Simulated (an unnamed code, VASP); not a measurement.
## Two plane-wave programs on AlCu3

```xyz
4
Lattice="0.0000 2.8291 2.8291 2.8291 0.0000 2.8291 2.8291 2.8291 0.0000" Properties=species:S:1:pos:R:3 pbc="T T T"
Cu    4.2436    4.2436    4.2436
Cu    1.4145    1.4145    1.4145
Cu    2.8291    2.8291    2.8291
Al    0.0000    0.0000    0.0000
```

Change from the starting cell: volume scaled by 0.94.

Alike in both runs: task single point; functional PBE; k mesh 8 × 8 × 8; occupations fermi-dirac, width 0.05 eV; no spin polarisation.

```csv
,VASP,unnamed code
version,VASP 6.6.1,unnamed code
potentials or method,"VASP PAW PBE potentials, release 64 (Cu, Al)",unnamed-code PAW
plane-wave cutoff (eV),520,420
valence electrons in the cell,36,60
```

```tsv
	VASP	unnamed code	unnamed code less VASP
gap on the k mesh at the Fermi level (eV)	none	none	-
pressure (GPa)	17.8	17.2	-0.56
```

A gap of «none» marks a metal or a gap that the smearing closes. With one functional, cell and mesh, what is left measures potentials, basis and numerics. The two sets of potentials don't hold the same shells in valence.

How long it took:

- unnamed code: 1.7 s of wall time on 2 threads of an Arm Neoverse V2, started by `dft run input.yaml --threads 2 --pin off --max-ram 5120MiB --backend cpu --events-out ev --progress --plain --runs-dir out`.

Each time is that of a single run on a host shared with other jobs, which can slow it. A run may also have computed things that aren't shown. The unnamed code was a development build. These times show the scale of the cost.
